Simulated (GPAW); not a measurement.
Runs of GPAW 26.7.0 on WO3. Symmetry: Pm-3m, No. 221, cubic system. Conventional cell: a = 3.806 Å, b = 3.806 Å, c = 3.806 Å, α = 90.00°, β = 90.00°, γ = 90.00°. W (site symmetry m-3m) is surrounded by 6 O at 1.90 Å. O (site symmetry 4/mmm) is surrounded by 2 W at 1.90 Å. The cell comes from a database or a generator and needn't be the stable form of this composition.

```tsv
task	level	potentials or basis	k mesh	cutoff (eV)	smearing	maxiter	band path	band points	response ecut	response k mesh	gap on the mesh (eV)	pressure (GPa)
band structure	PBEsol	PAW data sets generated in the run's folder for this functional, pw	7 × 7 × 7	800	fermi-dirac 0.05 eV	150	GXMGRX,MR	100	-	-	0.60	-1.8
single point	PBEsol	PAW data sets generated in the run's folder for this functional, pw	7 × 7 × 7	800	fermi-dirac 0.05 eV	150	-	-	-	-	0.60	-1.8
dielectric tensor	LDA	the program's PAW data sets (release 1.2.1) made for this functional, pw	6 × 6 × 6	600	fermi-dirac 0.001 eV	150	-	-	80 eV	16 × 16 × 16	0.49	-
single point	LDA	the program's PAW data sets (release 1.2.1) made for this functional, pw	6 × 6 × 6	600	fermi-dirac 0.05 eV	120	-	-	-	-	(a)	-13.3
```

Alike in all rows: no spin polarisation; cell as given.

Problem. Estimate the missing entries.

Solution. (a) 0.50.

Caveats: spin-orbit coupling is left out, which moves the levels of the heavy elements; an odd mesh through Γ misses points on the zone boundary, where band edges often lie (some runs); the gap is small at this level, which inflates the dielectric constant (some runs); the long-wavelength limit can be off by several per cent where d states take part (some runs); the cutoff is short for stress and forces, so pressures can be off by a GPa or more (some runs).

A k mesh can miss the band edges, and the runs leave out spin-orbit coupling on W.

Time and hardware: 4 timed runs behind this (inputs of 4 atoms) took 17 s to 6.1 min of wall time each, on one thread of Intel Xeon 6975P-C (Granite Rapids) or Intel Xeon at 2.5 GHz (Skylake/Cascade Lake). For example: PBEsol single point, 17 s; LDA single point, 44 s; PBEsol band structure, 56 s. Each time covers all that its run computed. The hosts were shared with other jobs.
